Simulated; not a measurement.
# WN2: the cost of one run

Program: an electronic-structure code. Level of theory: DFT PBE, with the methods named in each step. These are calculated values, not measurements.

2 further runs of the same task are left out: 2 that didn't finish.

**1. The starting structure**

Symmetry: R-3m, No. 166, trigonal system. The conventional cell has a = 2.890 Å, b = 2.890 Å, c = 16.400 Å, α = 90.00°, β = 90.00°, γ = 120.00°. W (site symmetry -3m) has 6 W at 2.89 Å and 8 N at 2.90 to 3.06 Å as nearest neighbours. Around N (site symmetry 3m) lie 3 N at 1.70 Å.

Coordinates:

```xyz
3
Lattice="1.4450 0.8343 5.4667 -1.4450 0.8343 5.4667 0.0000 -1.6685 5.4667" Properties=species:S:1:pos:R:3 pbc="T T T"
W     0.0000    0.0000    0.0000
N     0.0000    0.0000    2.9028
N     0.0000    0.0000   13.4972
```

Atoms are numbered in the order of the input: W1, N2, N3.

**2. Cell and atoms relaxed, PAW**

Input file input.yaml:

```yaml
crystal:
  lattice:
    - [1.445, 0.834271139, 5.4666666667]
    - [-1.445, 0.834271139, 5.4666666667]
    - [0.0, -1.668542278, 5.4666666667]
  atoms:
    - { symbol: W, position: [0.0, 0.0, 0.0] }
    - { symbol: "N", position: [0.177, 0.177, 0.177] }
    - { symbol: "N", position: [0.823, 0.823, 0.823] }
kpoints:
  mp_grid: { grid: [14, 14, 14] }
scf:
  occupations: { method: fermi_dirac, width: 0.05 }
hamiltonian:
  xc: pbe
  pseudopotentials: { kind: paw }
output:
  forces: true
  stress: true
relax:
  f_tol: 0.005
  max_steps: 50
  cell: {}
```

Run with:

```sh
dft run input.yaml --threads 2 --pin off --max-ram 6144MiB --backend cpu --events-out ev --progress --plain --runs-dir out
```

Q: Estimate wall time and peak memory on 2 threads of AMD EPYC 7R43 (Zen 3), shared host.

About 98 s, with a peak of 0.52 GiB.
